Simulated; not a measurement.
SCF settings and convergence: V

The cell (1 atom) is V as a measured crystal structure (space group Im-3m). Source: COD entry 4502442; the sample's temperature and pressure aren't taken into account, and it need not be the stable phase.

```xyz
1
Lattice="-1.5160 1.5160 1.5160 1.5160 -1.5160 1.5160 1.5160 1.5160 -1.5160" Properties=species:S:1:pos:R:3 pbc="T T T"
V     0.0000    0.0000    0.0000
```

Numbers behind element symbols give the atom's place in this list.

All numbers below come from DFT, PBE, PAW, plane waves, scalar-relativistic.

| Item | Value |
| --- | --- |
| Plane-wave cutoff | 420 eV |
| k-point mesh | 11×11×11 (Γ-centred) |
| Occupations | Gaussian smearing, 0.1 eV |
| Spin | collinear, starting moments V1 2.00 μB |

Site moments are integrals over atomic spheres and don't add up to the total.

The starting density is a sum of atomic densities. β is the mixing step of the charge; the magnetisation has a step of its own, which the program sets unless it is named.

With one magnetic atom in the cell its copies can only be parallel; orders in a larger cell may lie lower. Only one magnetic start was run, with no search, so the state need not be the lowest.

Launched as:
```sh
dft run input.yaml --threads 2 --pin off --max-ram 5120MiB --backend cpu --events-out ev --progress --plain --runs-dir out
```

Machine: 2 threads of Arm Neoverse V2, with other jobs on the host.

Each row changes the named settings. The search for lower states is off throughout, and rows that name a mixer don't switch to direct minimisation unless they say so. “A, then B” is a new run with the settings A changed by B. Counts include iterations that the program adds to test a close or to solve more bands, and some failed runs stop two short of their limit.

```csv
settings,iteration limit,outcome,wall time (s),result against the default run
default SCF settings,default,converged in 17 iterations,1.7,reference
"Broyden, β 0.3, history 16, no preconditioner",70,converged in 28 iterations,1.8,the same free energy
iteration limit 8,8,not converged after 8 iterations,0.69,cut off early
"iteration limit 8, then iteration limit raised to 200",200,converged in 17 iterations,1.3,the same free energy
tetrahedron occupations,70,converged in 17 iterations,1.5,"free energy shifted by +2.0 meV/atom, zero-width estimate shifted by -2.7 meV/atom, pressure -6.0 GPa against -5.8"
"Broyden, β 1.2, history 8",70,input refused,0.02,"invalid value for `scf.mixing.beta`: must be finite and in (0, 1]; got 1.2"
"Broyden, β 1.2, history 8, then β lowered to 0.3",70,converged in 28 iterations,1.6,the same free energy
"Anderson, β 0.8, history 2, no preconditioner",70,converged in 45 iterations,3,the same free energy
density-residual threshold 1e-4 eV,default,converged in 17 iterations,1.4,"the same free energy, the program's other tests kept it going past the loose threshold"
"Anderson, β 0.5, backtracking line search",70,converged in 21 iterations,1.6,the same free energy
"Fermi–Dirac width 0.003 eV, no switch to direct minimisation",70,converged in 21 iterations,1.4,"free energy shifted by +5.0 meV/atom, zero-width estimate shifted by +0.3 meV/atom, pressure -5.9 GPa against -5.8, moments V1 0.05 μB against V1 0.00"
"linear mixing, β 0.05, no preconditioner",70,not converged after 70 iterations,2.5,slow
"linear mixing, β 0.05, no preconditioner, then β raised to 0.5",70,converged in 60 iterations,3.6,the same free energy
"linear mixing, β 0.05, no preconditioner, then iteration limit raised to 200",200,not converged after 200 iterations,6.5,slow
"linear mixing, β 0.05, no preconditioner, then mixing history raised to 8",70,converged in 59 iterations,3.2,the same free energy
```

With the default settings (MSR1 mixing, preconditioner none) the run converges, non-magnetic, no gap on the k-mesh. At the default threshold and band count the same state takes 17 iterations at best (“default SCF settings”) and 60 at worst (“linear mixing, β 0.05, no preconditioner, then β raised to 0.5”). 4 of 15 runs gave no result.
